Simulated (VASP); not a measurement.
YBrO:

```xyz
6
Lattice="3.8409 0.0000 0.0000 0.0000 3.8409 0.0000 0.0000 0.0000 8.6432" Properties=species:S:1:pos:R:3 pbc="T T T"
Y     1.9204    0.0000    7.5180
Y     0.0000    1.9204    1.1252
Br    1.9204    0.0000    2.7764
Br    0.0000    1.9204    5.8668
O     1.9204    1.9204    0.0000
O     0.0000    0.0000    0.0000
```

The cell comes from a database or a generator and needn't be the stable form of this composition.

| Item | Value |
| --- | --- |
| Program | VASP 6.6.1 |
| Task | single point |
| Functional | PBE |
| Potentials or basis | VASP PAW PBE potentials, release 64 (Y_sv, Br, O) |
| Cutoff | 520 eV |
| k mesh | 7 × 7 × 3 |
| Occupations | fermi-dirac, width 0.05 eV |
| Spin | no spin polarisation |

On this cell: pressure 1.3 GPa; largest force 0.085 eV/Å; band gap on the k mesh 4.52 eV, direct.

The same run follows on a disturbed copy (atoms moved at random, drawn with an rms of 0.05 Å):

```
CELL_PARAMETERS angstrom
3.84087 0.00000 0.00000
0.00000 3.84087 0.00000
0.00000 0.00000 8.64318
ATOMIC_POSITIONS crystal
Y 0.49769 0.01719 0.86896
Y 0.00800 0.50543 0.13301
Br 0.49822 0.00315 0.31985
Br 0.99236 0.49601 0.67881
O 0.49185 0.50891 0.99268
O 0.99338 0.00930 0.00077
```

Question: What does the disturbed cell give?

Answer: The energy moves by +8.1 meV/atom; pressure 1.0 GPa; largest force 0.787 eV/Å; band gap on the k mesh 4.44 eV, direct.

Forces in eV/Å, atoms in the order of the input:
```
Y   -0.077 -0.297 -0.243
Y   -0.333  0.124 -0.630
Br  -0.005  0.013  0.124
Br   0.006  0.051 -0.203
O    0.260  0.168  0.724
O    0.149 -0.060  0.228
```

Stress tensor (GPa, compression positive):
```
 0.67  0.00 -0.41
 0.00  1.26  0.50
-0.41  0.50  1.06
```

Caveats: an odd mesh through Γ misses points on the zone boundary, where band edges often lie; this functional lacks dispersion, which binds the layers, so the pressure and a relaxed spacing across them are unreliable (some runs).

Of two timed runs behind this (PBE single point; inputs of 6 atoms), the shorter needed 55 s of wall time and the longer 3 min, on one MPI rank of Intel Xeon 6975P-C (Granite Rapids). Launch command: `mpirun -np 1 vasp_std > vasp.out`. The hosts were shared, so the times are rough.
